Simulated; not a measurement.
Spin-resolved density of states of GdPd (Cmcm)

The source of the geometry is a structure as deposited in COD; atoms and cell stay fixed.

Settings: PBE, 8×8×7 k mesh, Fermi–Dirac smearing of 0.05 eV. LAPW is all-electron LAPW. Site moments are integrated in spheres about the atoms.

The input and its command:

```yaml
crystal:
  lattice:
    - [1.868, -5.275, 0.0]
    - [1.868, 5.275, 0.0]
    - [0.0, 0.0, 4.548]
  atoms:
    - { symbol: Gd, position: [0.86, 0.14, 0.25], spin: 7.0 }
    - { symbol: Gd, position: [0.14, 0.86, 0.75], spin: 7.0 }
    - { symbol: Pd, position: [0.585, 0.415, 0.25] }
    - { symbol: Pd, position: [0.415, 0.585, 0.75] }
magnetization:
  spin_polarized: true
kpoints:
  mp_grid: { grid: [8, 8, 7] }
scf:
  occupations: { method: fermi_dirac, width: 0.05 }
hamiltonian:
  xc: pbe
  pseudopotentials: { kind: all_electron, lapw: { basis_error: 0.001 } }
output:
  forces: true
  stress: true
  eigenvalues: false
  populations: true
  dos: { projected: true, de: 0.1, e_range: [-8, 5] }
```

Command: `dft run input.yaml --threads 2 --pin off --max-ram 6144MiB --backend cpu --events-out ev --progress --plain --runs-dir out`

Density of states, smoothed by a Gaussian of 0.15 eV:

```
E − E_F (eV)  majority (states/eV/cell)  minority (states/eV/cell)
       -7.00                       0.00                       0.00
       -6.75                       0.00                       0.00
       -6.50                       0.00                       0.00
       -6.25                       0.00                       0.00
       -6.00                       0.04                       0.00
       -5.75                       0.11                       0.01
       -5.50                       0.17                       0.07
       -5.25                       0.28                       0.13
       -5.00                       2.50                       0.19
       -4.75                      23.72                       0.29
       -4.50                      28.12                       0.80
       -4.25                       6.59                       3.26
       -4.00                       5.26                       6.07
       -3.75                       6.10                       6.16
       -3.50                       5.23                       5.15
       -3.25                       4.86                       4.22
       -3.00                       4.56                       4.89
       -2.75                       4.72                       5.39
       -2.50                       4.70                       4.41
       -2.25                       2.45                       1.76
       -2.00                       1.37                       0.86
       -1.75                       1.56                       1.13
       -1.50                       1.35                       1.54
       -1.25                       0.32                       1.34
       -1.00                       0.40                       0.35
       -0.75                       0.91                       0.33
       -0.50                       1.37                       0.74
       -0.25                       1.49                       1.29
        0.00                       1.34                       2.01
        0.25                       1.34                       4.62
        0.50                       1.73                      21.09
        0.75                       1.84                      25.94
        1.00                       2.20                       6.05
        1.25                       2.33                       2.28
        1.50                       2.36                       2.25
        1.75                       2.06                       2.34
        2.00                       1.62                       2.24
        2.25                       1.24                       2.22
        2.50                       1.01                       1.93
        2.75                       1.14                       1.52
        3.00                       1.43                       1.16
        3.25                       1.46                       0.95
        3.50                       1.55                       0.95
        3.75                       1.81                       1.21
        4.00                       2.03                       1.36
        4.25                       1.66                       1.35
        4.50                       1.60                       1.48
```

Task: What spin moment does the cell carry?

Result: 14.41 μB. Site moments (μB): Gd1 7.04, Gd2 7.04, Pd3 0.02, Pd4 0.02.

Löwdin populations of d and f shells (filled inner shells left out):

```csv
shell,up,down
Gd1 5d,1.32,1.03
Gd1 4f,6.99,0.12
Gd2 5d,1.32,1.03
Gd2 4f,6.99,0.12
Pd3 4d,4.64,4.65
Pd4 4d,4.64,4.65
```

Without U a semilocal functional puts the f levels too near the Fermi level, which can change moments and the order of magnetic states; site and cell moments are spin moments. Spin–orbit coupling is left out although heavy atoms are present. With open f shells a run can end in a state that isn't the lowest. These are results for the start and cell typed. The real compound can order otherwise, in a larger cell, or not at all, since semilocal functionals without spin fluctuations often overstate magnetism; near a collapse of the moment, mesh and smearing move it by tens of per cent.

Cost: the run behind this (4 atoms in its input) took 3 min of wall time on 2 threads of Arm Neoverse V2, with a peak memory of 1.9 GiB. The host was shared, and the program was a development build.
